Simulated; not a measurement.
# AlRh, one cell by several methods

```
CELL_PARAMETERS angstrom
2.97732 0.00000 0.00000
0.00000 2.97732 0.00000
0.00000 0.00000 2.97732
ATOMIC_POSITIONS crystal
Al 0.00000 0.00000 0.00000
Rh 0.50000 0.50000 0.50000
```

Atoms are numbered in the order listed.

The cell is the one relaxed in the Materials Project (mp-364), not relaxed further here; entries there can be hypothetical.

Methods: DFT, r2SCAN, PAW with the program's default frozen-core files, scalar-relativistic; DFT, r2SCAN, all-electron LAPW, scalar-relativistic.

For PAW: a Γ-centred 11×11×11 k mesh, Fermi–Dirac smearing of 0.03 eV, cutoff 500 eV, no spin polarisation; the PAW files were made with PBE, and the program remakes their frozen cores for this functional. LAPW targets a basis error of 0.5 meV/atom. The runs share mesh, smearing and spin set-up. Plane-wave (PAW) pressures include the program's estimate of the Pulay term.

Stress and pressure are positive in compression.

Levels count from the Fermi level.

PAW results:

```
                      quantity     PAW
                pressure (GPa)    0.16
highest filled level at R (eV)  -0.551
  lowest empty level at R (eV)   2.237
highest filled level at X (eV)  -1.744
  lowest empty level at X (eV)   0.244
highest filled level at M (eV)  -0.632
  lowest empty level at M (eV)   3.604
```

(1) What does all-electron LAPW give for the same quantities?

Answers

(1) 
```
                      quantity    LAPW
                pressure (GPa)    0.34
highest filled level at R (eV)  -0.550
  lowest empty level at R (eV)   2.228
highest filled level at X (eV)  -1.743
  lowest empty level at X (eV)   0.244
highest filled level at M (eV)  -0.631
  lowest empty level at M (eV)   3.613
```

Time and hardware: of two timed runs behind this (inputs of 2 atoms), the shorter took 16 s of wall time and the longer 19 s, on one thread (processor not recorded). Launch command: `dft run input.yaml --threads 1 --pin off --max-ram 2048MiB --backend cpu --events-out ev --progress --plain --runs-dir out`. The program was a development build.
